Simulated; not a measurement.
MgO with Ca replacing Mg: what each run costs

MgO with Ca replacing Mg, neutral cell. Cell: 54 atoms, space group Fm-3m, a = 8.946 Å, b = 8.946 Å, c = 8.946 Å, α = 60.00°, β = 60.00°, γ = 60.00°.

All runs are DFT with the program on 1 thread of Arm Neoverse V1 (aarch64; 8 cores open to the job, memory cap 3.0 GiB, no GPU), a shared host.

Task: Rank the runs by wall time, shortest first.
A. relaxation of the ions, PBE, 420 eV, 3×3×3 k-points, smearing 0.01 eV
B. single point, PBE, 420 eV, 3×3×3 k-points, smearing 0.01 eV
C. single point at relaxed positions, r2SCAN, 500 eV, 3×3×3 k-points, smearing 0.01 eV

Result: B (95 s, 1.2 GiB), C (2.5 min, 2.6 GiB), A (3.6 min, 1.3 GiB).
